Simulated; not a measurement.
Choice of functional: Hf

```yaml
crystal:
  lattice:
    - [3.19670, 0.00000, 0.00000]
    - [-1.59835, 2.76842, 0.00000]
    - [0.00000, 0.00000, 5.05780]
  atoms:
    - { symbol: Hf, position: [0.33333, 0.66667, 0.25000] }
    - { symbol: Hf, position: [0.66667, 0.33333, 0.75000] }
```

Atoms are numbered in the order listed.

The cell is COD entry 9008501, as deposited and not checked against the literature; nothing was relaxed.

Spin–orbit coupling is left out, though it moves levels of the heavy atoms by tenths of an eV or more.

One fixed cell is solved with several functionals by all-electron LAPW, scalar-relativistically. A positive pressure means that the functional wants a larger cell.

Sampling and basis: a Γ-centred 13×13×7 k mesh, Fermi–Dirac smearing of 0.05 eV, basis error target 0.5 meV/atom, no spin polarisation.

Order the settings by the pressure that they give at this fixed cell, lowest first.
A. LDA
B. PBEsol
C. PBE
D. r²SCAN

A (-7.59 GPa), B (-3.70 GPa), D (-0.13 GPa), C (0.80 GPa).

| setting | P (GPa) | lowest level at Γ above −25 eV, from the valence-band top or, without a gap, the Fermi level (eV) |
| --- | --- | --- |
| PBE | 0.80 | -11.89 |
| LDA | -7.59 | -11.92 |
| PBEsol | -3.70 | -11.86 |
| r²SCAN | -0.13 | -12.17 |

Cost: 4 timed runs behind this (inputs of 2 atoms) took 46 to 58 s of wall time each, on one thread of Arm Neoverse V1 (where recorded). Launch command of the longest: `dft run input.yaml --threads 1 --pin off --max-ram 3072MiB --backend cpu --events-out ev --progress --plain --runs-dir out`. Some hosts were shared with other jobs. The program was a development build.
